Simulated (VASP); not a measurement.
# CaS: band structure

CaS, Fm-3m (no. 225), 2 atoms in the cell. LDA; PAW potentials Ca_sv, S (LDA set).

What the run is for: bands; k points a path segment: 32; Route: fixed density (ICHARG 11).

## Input

INCAR.step1:
```
SYSTEM = CaS
ALGO = Normal ; EDIFF = 1E-7
EFERMI = MIDGAP ; ENCUT = 520
GGA = CA ; GGA_COMPAT = .FALSE.
ISMEAR = 0 ; LASPH = .TRUE.
LCHARG = .TRUE. ; LREAL = .FALSE.
LWAVE = .FALSE. ; NBANDS = 30
NELM = 120 ; PREC = Accurate
SIGMA = 0.03
```

INCAR.step2, as INCAR.step1 but for:
```
- LCHARG = .TRUE.
+ ICHARG = 11
+ LCHARG = .FALSE.
```

KPOINTS.step1:
```
Automatic mesh
0
Gamma
  8 8 8
  0 0 0
```

KPOINTS.step2:
```
path GXWKGLUWLK,UX
32
line-mode
reciprocal
 0.0000000000  0.0000000000  0.0000000000  G
 0.5000000000  0.0000000000  0.5000000000  X

 0.5000000000  0.0000000000  0.5000000000  X
 0.5000000000  0.2500000000  0.7500000000  W

 0.5000000000  0.2500000000  0.7500000000  W
 0.3750000000  0.3750000000  0.7500000000  K

 0.3750000000  0.3750000000  0.7500000000  K
 0.0000000000  0.0000000000  0.0000000000  G

 0.0000000000  0.0000000000  0.0000000000  G
 0.5000000000  0.5000000000  0.5000000000  L

 0.5000000000  0.5000000000  0.5000000000  L
 0.6250000000  0.2500000000  0.6250000000  U

 0.6250000000  0.2500000000  0.6250000000  U
 0.5000000000  0.2500000000  0.7500000000  W

 0.5000000000  0.2500000000  0.7500000000  W
 0.5000000000  0.5000000000  0.5000000000  L

 0.5000000000  0.5000000000  0.5000000000  L
 0.3750000000  0.3750000000  0.7500000000  K

 0.6250000000  0.2500000000  0.6250000000  U
 0.5000000000  0.0000000000  0.5000000000  X
```

POSCAR:
```
CaS
1.0
    0.0000000000      2.8430000000      2.8430000000
    2.8430000000      0.0000000000      2.8430000000
    2.8430000000      2.8430000000      0.0000000000
Ca S
1 1
Direct
    0.0000000000      0.0000000000      0.0000000000
    0.5000000000      0.5000000000      0.5000000000
```

Commands (each step's output is kept before the next begins):
```
cat potpaw_LDA.64/Ca_sv/POTCAR potpaw_LDA.64/S/POTCAR > POTCAR
cp INCAR.step1 INCAR
cp KPOINTS.step1 KPOINTS
mpirun -np 1 vasp_std > vasp.out
cp INCAR.step2 INCAR
cp KPOINTS.step2 KPOINTS
mpirun -np 1 vasp_std > vasp.out
```

## Result

- Smallest gap over path and mesh (eV): 2.130
- Fermi level (eV): 3.658

Limits: LDA gaps are mostly well below measured ones.

VASP 6.6.1 took 191 s on 1 core (Intel Xeon Platinum 8124M @ 3.00GHz (Skylake/Cascade Lake)), a shared host.
